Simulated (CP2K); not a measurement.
Write the native input for CP2K 2026.2 that does the following.

* Task: band structure
* Functional: r2SCAN
* Potentials or basis: POTENTIAL_UZH I GTH-SCAN-q7, Cu GTH-SCAN-q11; TZVP-MOLOPT-SCAN-GTH basis
* Density cutoff: 9184 eV
* k mesh: 8 × 8 × 8
* Occupations: fermi-dirac, width 0.1 eV
* Spin: no spin polarisation
* SCF solver: diagonalisation with k points
* Quickstep method: GPW
* EPS_DEFAULT: 1.0E-10
* EPS_SCF: 1.0E-6
* MAX_SCF: 100
* SCF_GUESS: ATOMIC
* k points reduced by the point group: yes
* Mesh centred on Gamma: yes
* CHOLESKY: OFF
* EPS_EIGVAL: 1.0E-7
* MIXING METHOD: BROYDEN_MIXING
* MIXING ALPHA: 0.4
* NBUFFER: 8
* NGRIDS: 5
* Basis sets: I TZVP-MOLOPT-SCAN-GTH-q7, Cu TZVP-MOLOPT-SCAN-GTH-q11
* Potentials: I GTH-SCAN-q7 of POTENTIAL_UZH, Cu GTH-SCAN-q11 of POTENTIAL_UZH
* ADDED_MOS: [13]
* Points a segment of the path (NPOINTS): 6
* Bands added on the path: 2
* REL_CUTOFF (Ry): 60 Ry
* MIXING BETA (1/bohr): 1.5 1/bohr
* CUTOFF of the grids: 675 Ry

The system is CuI (Marshite).

```
CELL_PARAMETERS angstrom
4.28719 0.00000 0.00000
2.14359 3.71281 0.00000
2.14359 1.23760 3.50047
ATOMIC_POSITIONS crystal
I 0.00000 0.00000 0.00000
Cu 0.75000 0.75000 0.75000
```

The input as run:

cui_bands.inp

```
&GLOBAL
  PROJECT cui_bands
  RUN_TYPE ENERGY_FORCE
  PRINT_LEVEL LOW
&END GLOBAL
&FORCE_EVAL
  METHOD QS
  STRESS_TENSOR ANALYTICAL
  &DFT
    BASIS_SET_FILE_NAME BASIS_MOLOPT_UZH
    POTENTIAL_FILE_NAME POTENTIAL_UZH
    &MGRID
      CUTOFF 675
      REL_CUTOFF 60
      NGRIDS 5
    &END MGRID
    &QS
      METHOD GPW
      EPS_DEFAULT 1.0E-10
    &END QS
    &KPOINTS
      SCHEME MONKHORST-PACK 8 8 8
      GAMMA_CENTERED T
      SYMMETRY T
      SYMMETRY_BACKEND SPGLIB
    &END KPOINTS
    &SCF
      SCF_GUESS ATOMIC
      EPS_SCF 1.0E-6
      MAX_SCF 100
      ADDED_MOS 13
      CHOLESKY OFF
      EPS_EIGVAL 1.0E-7
      &DIAGONALIZATION ON
        ALGORITHM STANDARD
      &END DIAGONALIZATION
      &MIXING ON
        METHOD BROYDEN_MIXING
        ALPHA 0.4
        BETA 1.5
        NBUFFER 8
      &END MIXING
      &SMEAR ON
        METHOD FERMI_DIRAC
        ELECTRONIC_TEMPERATURE [K] 1160.452
      &END SMEAR
    &END SCF
    &XC
      &XC_FUNCTIONAL
        &MGGA_X_R2SCAN
        &END MGGA_X_R2SCAN
        &MGGA_C_R2SCAN
        &END MGGA_C_R2SCAN
      &END XC_FUNCTIONAL
    &END XC
    &PRINT
      &KPOINTS ON
      &END KPOINTS
      &MULLIKEN ON
      &END MULLIKEN
      &MO ON
        ENERGIES T
        OCCUPATION_NUMBERS T
        &EACH
          QS_SCF 0
        &END EACH
        ADD_LAST NUMERIC
      &END MO
      &BAND_STRUCTURE
        FILE_NAME bands.bs
        ADDED_MOS 2
        &KPOINT_SET
          UNITS B_VECTOR
          NPOINTS 6
          SPECIAL_POINT GAMMA 0.00000000 0.00000000 0.00000000
          SPECIAL_POINT X 0.50000000 0.00000000 0.50000000
          SPECIAL_POINT W 0.50000000 0.25000000 0.75000000
          SPECIAL_POINT K 0.37500000 0.37500000 0.75000000
          SPECIAL_POINT GAMMA 0.00000000 0.00000000 0.00000000
          SPECIAL_POINT L 0.50000000 0.50000000 0.50000000
          SPECIAL_POINT U 0.62500000 0.25000000 0.62500000
          SPECIAL_POINT W 0.50000000 0.25000000 0.75000000
          SPECIAL_POINT L 0.50000000 0.50000000 0.50000000
          SPECIAL_POINT K 0.37500000 0.37500000 0.75000000
        &END KPOINT_SET
        &KPOINT_SET
          UNITS B_VECTOR
          NPOINTS 6
          SPECIAL_POINT U 0.62500000 0.25000000 0.62500000
          SPECIAL_POINT X 0.50000000 0.00000000 0.50000000
        &END KPOINT_SET
      &END BAND_STRUCTURE
    &END PRINT
  &END DFT
  &SUBSYS
    &CELL
      A 4.2871884143 0.0000000000 0.0000000000
      B 2.1435942072 3.7128140776 0.0000000000
      C 2.1435942072 1.2376046925 3.5004746821
      PERIODIC XYZ
    &END CELL
    &COORD
      I   0.0000000000 0.0000000000 0.0000000000
      Cu  6.4307826215 3.7128140776 2.6253560116
    &END COORD
    &KIND I
      BASIS_SET TZVP-MOLOPT-SCAN-GTH-q7
      POTENTIAL GTH-SCAN-q7
    &END KIND
    &KIND Cu
      BASIS_SET TZVP-MOLOPT-SCAN-GTH-q11
      POTENTIAL GTH-SCAN-q11
    &END KIND
    &PRINT
      &ATOMIC_COORDINATES ON
      &END ATOMIC_COORDINATES
      &CELL ON
      &END CELL
      &SYMMETRY ON
      &END SYMMETRY
    &END PRINT
  &END SUBSYS
  &PRINT
    &FORCES ON
    &END FORCES
    &STRESS_TENSOR ON
    &END STRESS_TENSOR
  &END PRINT
&END FORCE_EVAL
```

Potentials or basis: POTENTIAL_UZH I GTH-SCAN-q7, Cu GTH-SCAN-q11; TZVP-MOLOPT-SCAN-GTH basis.

Run with:

```console
$ OMP_NUM_THREADS=2 cp2k.psmp -i cui_bands.inp -o cui_bands.out
```

Results of the run:

The pressure is -1.2 GPa, the band gap on the k mesh is 1.23 eV, direct and the band gap along the path is 1.23 eV, direct. The mulliken charges are I -0.01; Cu +0.01 e.

Caveat: Mulliken charges move with the basis; spin-orbit coupling is left out, which moves the levels of the heavy elements; the basis of atomic orbitals isn't converged, which shifts pressures, moduli and gaps.

Wall time 52 s on 2 threads of Intel(R) Xeon(R) 6975P-C (Granite Rapids) (shared host), peak memory 0.53 GiB.
